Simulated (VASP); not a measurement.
# K2S: band structure with PBE0

K2S:

```
K S
1.0
     0.00000    3.70694    3.70694
     3.70694    0.00000    3.70694
     3.70694    3.70694    0.00000
K S
2 1
Direct
  0.25000 0.25000 0.25000
  0.75000 0.75000 0.75000
  0.00000 0.00000 0.00000
```

The cell is a database's computed one.

```yaml
Program: VASP 6.6.1
Task: band structure
Functional: PBE0
Potentials_or_basis: VASP PAW PBE potentials, release 64 (K_sv, S)
Cutoff: 520 eV
k_mesh: 4 × 4 × 4
Occupations: gaussian, width 0.02 eV
Spin: no spin polarisation
Ladder: free
Grid_for_exact_exchange_PRECFOCK: Fast
Exchange_at_q_=_0: truncated
Further_INCAR_settings: ALGO = Normal; EDIFF = 1e-07
```

```json
{"Pressure": "0.1 GPa", "Band gap on the k mesh": "4.00 eV, indirect (least direct gap 4.18 eV)", "Band gap along the path": "4.00 eV, indirect (least direct gap 4.18 eV)"}
```

Levels at the corners of the path, in eV from the valence-band top:
| point | band 8 | band 9 | band 10 | band 11 | band 12 | band 13 | band 14 | band 15 | band 16 |
| --- | --- | --- | --- | --- | --- | --- | --- | --- | --- |
| Γ | -13.61 | -10.64 | -0.18 | -0.18 | -0.18 | 4.00 | 7.46 | 7.46 | 9.51 |
| X | -13.54 | -10.36 | -0.77 | 0.00 | 0.00 | 5.16 | 7.20 | 8.57 | 8.77 |
| X | -13.54 | -10.36 | -0.77 | 0.00 | 0.00 | 5.16 | 7.20 | 8.57 | 8.77 |
| W | -13.55 | -10.35 | -0.39 | -0.39 | -0.02 | 5.40 | 7.70 | 7.70 | 8.60 |
| W | -13.55 | -10.35 | -0.39 | -0.39 | -0.02 | 5.40 | 7.70 | 7.70 | 8.60 |
| K | -13.55 | -10.36 | -0.57 | -0.22 | -0.01 | 5.41 | 7.36 | 8.27 | 8.64 |
| K | -13.55 | -10.36 | -0.57 | -0.22 | -0.01 | 5.41 | 7.36 | 8.25 | 8.64 |
| Γ | -13.61 | -10.64 | -0.18 | -0.18 | -0.18 | 4.00 | 7.46 | 7.46 | 9.51 |
| Γ | -13.61 | -10.64 | -0.18 | -0.18 | -0.18 | 4.00 | 7.46 | 7.46 | 9.51 |
| L | -13.73 | -10.41 | -0.65 | -0.06 | -0.06 | 6.45 | 6.80 | 7.70 | 7.70 |
| L | -13.73 | -10.41 | -0.65 | -0.06 | -0.06 | 6.45 | 6.80 | 7.70 | 7.70 |
| U | -13.55 | -10.36 | -0.57 | -0.22 | -0.01 | 5.41 | 7.36 | 8.25 | 8.64 |
| U | -13.55 | -10.36 | -0.57 | -0.22 | -0.01 | 5.41 | 7.36 | 8.25 | 8.65 |
| W | -13.55 | -10.35 | -0.39 | -0.39 | -0.02 | 5.40 | 7.70 | 7.70 | 8.60 |
| W | -13.55 | -10.35 | -0.39 | -0.39 | -0.02 | 5.40 | 7.70 | 7.70 | 8.60 |
| L | -13.73 | -10.41 | -0.65 | -0.06 | -0.06 | 6.45 | 6.80 | 7.70 | 7.70 |
| L | -13.73 | -10.41 | -0.65 | -0.06 | -0.06 | 6.45 | 6.80 | 7.70 | 7.70 |
| K | -13.55 | -10.36 | -0.57 | -0.22 | -0.01 | 5.41 | 7.36 | 8.29 | 8.67 |
| U | -13.55 | -10.36 | -0.57 | -0.22 | -0.01 | 5.41 | 7.36 | 8.25 | 8.64 |
| X | -13.54 | -10.36 | -0.77 | 0.00 | 0.00 | 5.16 | 7.20 | 8.57 | 8.77 |

It took 14 min on 4 MPI ranks on Intel(R) Xeon(R) Platinum 8488C (Sapphire Rapids), on a shared host, peak memory 0.29 GiB a rank.

Caveat: the PAW data sets were made with another functional, which shifts forces and pressure a little.
